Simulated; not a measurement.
## How far is PAW off for RbH?

```xyz
2
Lattice="0.0000 3.0185 3.0185 3.0185 0.0000 3.0185 3.0185 3.0185 0.0000" Properties=species:S:1:pos:R:3 pbc="T T T"
Rb    0.0000    0.0000    0.0000
H     3.0185    3.0185    3.0185
```

Atom numbers follow the list: Rb1, H2.

The conventional cell has a = 6.037 Å, b = 6.037 Å, c = 6.037 Å, α = 90.00°, β = 90.00°, γ = 90.00°. Around Rb (atom 1) lie 6 H at 3.02 Å. Around H (atom 2) lie 6 Rb at 3.02 Å.

The cell is COD entry 9008709, as deposited and not checked against the literature; nothing was relaxed.

All numbers are computed: DFT, PBEsol, PAW with the program's default frozen-core files, scalar-relativistic; DFT, PBEsol, all-electron LAPW, scalar-relativistic.

For PAW: a Γ-centred 9×9×9 k mesh, Fermi–Dirac smearing of 0.01 eV, cutoff 420 eV, no spin polarisation; the PAW files were made with PBE, and the program remakes their frozen cores for this functional. LAPW targets a basis error of 1 meV/atom. The runs share mesh, smearing and spin set-up. Plane-wave (PAW) pressures include the program's estimate of the Pulay term.

Stress and pressure are positive in compression.

Levels count from the top of the valence band.

PAW results:

| quantity | PAW |
| --- | --- |
| pressure (GPa) | -0.62 |
| band gap (eV) | 2.731 |
| highest filled level at Γ (eV) | -1.916 |
| lowest empty level at Γ (eV) | 6.658 |
| highest filled level at U (eV) | -0.434 |
| lowest empty level at U (eV) | 4.257 |
| highest filled level at L (eV) | 0.000 |
| lowest empty level at L (eV) | 2.731 |

(1) What does full-potential LAPW give for the same quantities?

Results:

(1) 
| quantity | LAPW |
| --- | --- |
| pressure (GPa) | -0.62 |
| band gap (eV) | 2.730 |
| highest filled level at Γ (eV) | -1.916 |
| lowest empty level at Γ (eV) | 6.656 |
| highest filled level at U (eV) | -0.434 |
| lowest empty level at U (eV) | 4.257 |
| highest filled level at L (eV) | 0.000 |
| lowest empty level at L (eV) | 2.730 |

Of two timed runs behind this (inputs of 2 atoms), the shorter took 4.5 s of wall time and the longer 9.7 s, on one thread of Arm Neoverse V1. Launch command: `dft run input.yaml --threads 1 --pin off --max-ram 3072MiB --backend cpu --events-out ev --progress --plain --runs-dir out`. The hosts were shared, and the program was a development build.
